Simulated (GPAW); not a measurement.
The system is MgS (Niningerite).

```
S Mg
1.0
     0.00000    2.60165    2.60165
     2.60165    0.00000    2.60165
     2.60165    2.60165    0.00000
S Mg
1 1
Direct
  0.50000 0.50000 0.50000
  0.00000 0.00000 0.00000
```

- Program: GPAW 26.7.0
- Task: relaxation of cell and atoms
- Functional: PBEsol
- Dispersion: D3
- Potentials or basis: PAW data sets generated in the run's folder for this functional
- Cutoff: 800 eV
- Basis: pw
- k mesh: 9 × 9 × 9
- Occupations: fermi-dirac, width 0.05 eV
- Spin: no spin polarisation

At the start: pressure -2.1 GPa; volume 17.61 Å³/atom.

Q: How do energy, volume and symmetry change on relaxing?

A: Over 3 steps the energy falls by 3.0 meV/atom and the volume is 17.13 Å³/atom (-2.7 %); space group Fm-3m (No. 225, to 0.05 Å).

Step by step:
```csv
step,energy change (eV),largest force (eV/Å),pressure (GPa),volume (Å³)
1,0.0000,0.0000,-2.11,35.22
2,-0.0021,0.0000,-1.74,35.04
3,-0.0061,0.0000,0.05,34.27
```

Final structure:
```cif
data_structure
_symmetry_space_group_name_H-M 'P 1'
_symmetry_Int_Tables_number 1
_cell_length_a 3.6459
_cell_length_b 3.6459
_cell_length_c 3.6459
_cell_angle_alpha 60.000
_cell_angle_beta 60.000
_cell_angle_gamma 60.000
_cell_volume 34.27
loop_
_atom_site_label
_atom_site_type_symbol
_atom_site_fract_x
_atom_site_fract_y
_atom_site_fract_z
_atom_site_occupancy
S1 S 0.50000 0.50000 0.50000 1
Mg1 Mg 0.00000 0.00000 0.00000 1
```

Caveat: the real-space grid changes only in steps as the cell moves.

The PBEsol+D3 cell relaxation behind this (2 atoms in its input) needed 52 s on one thread of Arm Neoverse V1. The host was shared with other jobs, which can slow a run.
